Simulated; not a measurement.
**MnPt3: the effect of functional**

MnPt3:

```
CELL_PARAMETERS angstrom
3.95132 0.00000 0.00000
0.00000 3.95132 0.00000
0.00000 0.00000 3.95132
ATOMIC_POSITIONS crystal
Pt 0.50000 0.50000 0.00000
Pt 0.50000 0.00000 0.50000
Pt 0.00000 0.50000 0.50000
Mn 0.00000 0.00000 0.00000
```

The cell isn't the ideal one: volume scaled by 1.04.

Alike in all runs:

| Item | Value |
| --- | --- |
| Program | unnamed code |
| Task | single point |
| Potentials or basis | built-in PAW |
| k mesh | 7 × 7 × 7 |
| Occupations | fermi-dirac, width 0.05 eV |
| Spin | collinear spin, ferromagnetic start |
| Starting moments | [0.0, 0.0, 0.0, 4.0] μB |

Q: One run gave: pressure -12.9 GPa; moment 4.22 μB. Which functional did it use?
A. r2SCAN
B. LDA
C. PBEsol

A: C.

```csv
functional,cutoff,pressure (GPa),moment (μB)
LDA,420 eV (not typed: the program's choice for these potentials),-18.3,4.17
PBEsol,420 eV (not typed: the program's choice for these potentials),-12.9,4.22
r2SCAN,500 eV (not typed: the program's choice for these potentials),-7.1,4.45
```

Caveats: the PAW data sets come from PBE, with cores solved anew for the run's functional, which leaves a small shift of forces and pressure; the magnetic or orbital state may not be the lowest (some runs).

Wall times with 4 atoms in the input: LDA single point, 6.8 s; PBEsol single point, 7.6 s; r2SCAN single point, 20 s. They ran on one thread of Intel Xeon at 2.3 GHz. Launch command: `dft run input.yaml --threads 1 --pin off --max-ram 3584MiB --backend cpu --events-out ev --progress --plain --runs-dir out`. This isn't a like-for-like benchmark. The hosts were shared, and the program was a development build.
